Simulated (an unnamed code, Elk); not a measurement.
# Where the states of La lie

```
CELL_PARAMETERS angstrom
-2.12383 2.12383 2.12383
2.12383 -2.12383 2.12383
2.12383 2.12383 -2.12383
ATOMIC_POSITIONS crystal
La 0.00000 0.00000 0.00000
```

The cell is the one relaxed in the Materials Project (mp-10023), not relaxed further here; entries there can be hypothetical.

No spin–orbit coupling, which matters for the heavy atoms here.

All numbers below come from DFT, PBE, all-electron APW+lo, Dirac cores, scalar-relativistic bands (Elk 11.2.3 with local patches).

Settings: a Γ-centred 10×10×10 k mesh, Fermi–Dirac smearing of 0.0272 eV, R·Kmax = 8 on the mean sphere radius, lmax = 10, no spin polarisation; local orbitals for empty d or f shells were added to the species files; the unnamed code's LAPW agrees with Elk's plain run of this crystal in finding no gap (where the two part, Elk's levels and gaps are left out).

States per eV and cell, averaged over 0.6 eV, from -3.2 to 1.2 eV, with energies (bin centres) from the Fermi level; empty bins are left out. The partial columns, the largest 3 alone, are parts inside the muffin-tin spheres by angular momentum, or the part between the spheres (interstitial), summed over atoms of an element.

```tsv
E (eV)	total	La f	interstitial	La d
-3.0	0.03	0.00	0.03	0.00
-2.4	0.12	0.00	0.10	0.00
-1.9	0.48	0.00	0.34	0.08
-1.3	1.74	0.03	1.12	0.46
-0.7	1.41	0.04	0.86	0.43
-0.1	2.13	0.13	1.12	0.82
0.5	2.39	0.39	1.13	0.76
1.0	2.89	1.28	0.98	0.52
```

(1) Which of the resolved shells contributes most within 0.3 eV of the Fermi level?

Results:

(1) La d, with 38 % of all states there; La f follows with 7 %.

Wall times: unnamed code, 4.5 s on one thread of Intel Xeon Platinum 8488C (Sapphire Rapids). Time covers all that its run computed. The hosts were shared with other jobs. The unnamed code was a development build.
